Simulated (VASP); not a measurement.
# PtTe₂: 3 changes to a working input (relaxation of the cell)

PtTe₂, P1 (no. 1), 3 atoms in the cell. PBE, relaxation of the cell; PAW potentials Pt, Te (PBE set).

The cell is changed on purpose: volume scaled by 1.06, cell strained at random, atoms moved.

This input works:

INCAR.step1:
```
  PREC = Accurate
  ENCUT = 300
  EDIFF = 1E-7
  ISMEAR = 1
  SIGMA = 0.1
  LREAL = F
  LASPH = T
  NELM = 100
  ALGO = Normal
  LWAVE = F
  LCHARG = F
  IBRION = 2
  NSW = 60
  ISIF = 3
  EDIFFG = -0.01
  POTIM = 0.5
  ISYM = 0
  KPAR = 8
```

INCAR.step3, as INCAR.step1 but for:
```
- IBRION = 2
- NSW = 60
- ISIF = 3
- EDIFFG = -0.01
- POTIM = 0.5
+ NSW = 0
+ ISIF = 2
```

KPOINTS:
```
k-points
0
Gamma
  8 8 6
```

POSCAR.step1:
```
Te2Pt
1.0
    4.1056030000     -0.0118130000     -0.0050660000
   -2.0630320000      3.5852480000      0.0243620000
   -0.0065710000      0.0326930000      5.3262060000
Pt Te
1 2
Direct
    0.0075500000      0.0005210000     -0.0003330000
    0.6603910000      0.3346900000      0.7504390000
    0.3320590000      0.6647890000      0.2498940000
```

POSCAR.step3:
```
Te2Pt
1.0
    4.0894706436      0.0005951670     -0.0001831607
   -2.0443019826      3.5412253418      0.0004171620
    0.0000686778      0.0001970903      5.3097528551
Pt Te
1 2
Direct
    0.0000012030      0.9999377368      0.0000422154
    0.6666371632      0.3333645240      0.7439760534
    0.3333616338      0.6666977392      0.2559817312
```

Commands (each step's output is kept before the next begins):
```
cat potpaw_PBE.64/Pt/POTCAR potpaw_PBE.64/Te/POTCAR > POTCAR
cp INCAR.step1 INCAR
cp POSCAR.step1 POSCAR
mpirun -np 8 vasp_std > vasp.out
cp CONTCAR POSCAR
mpirun -np 8 vasp_std > vasp.out
cp CONTCAR POSCAR
cp INCAR.step3 INCAR
cp POSCAR.step3 POSCAR
mpirun -np 8 vasp_std > vasp.out
```

Change A:

```
(all steps)
- PREC = Accurate
- ENCUT = 300
+ PREC = Low
+ ENCUT = 200
```

Change B:

```
(steps 1 and 2)
- NSW = 60
+ NSW = 4
```

Change C:

```
(steps 1 and 2)
- ISIF = 3
+ ISIF = 2
```

How does each of the changed runs end?

## Answer

- A: The run ends normally, but its results are wrong: cell lengths a, b, c off by up to 4.5 % of the largest value; volume 23.8 in place of 25.63 Å³/atom. Cell relaxed at a low cutoff.
- B: NSW stops the run before it has reached its goal. Too few ionic steps.
- C: The run ends normally, but its results are wrong: cell lengths a, b, c off by up to 0.9 % of the largest value; volume 26.09 in place of 25.63 Å³/atom. Cell kept fixed (ISIF = 2) though it was to relax.

NSW ends the run before it has reached its goal, and VASP stops without an error.
ISIF = 2 moves the atoms and never the cell.

The working inputs serve as the yardstick here. Their own meshes and cutoffs needn't be converged.

Cost: 5 timed runs behind this (inputs of 3 atoms; 1 unconverged or failed) lasted 48 s to 49 min of wall time each (median 63 s), on 8 MPI ranks of Intel Xeon 6975P-C (Granite Rapids). Of these: PBE relaxation, 49 min. The hosts were shared, so the times are rough.
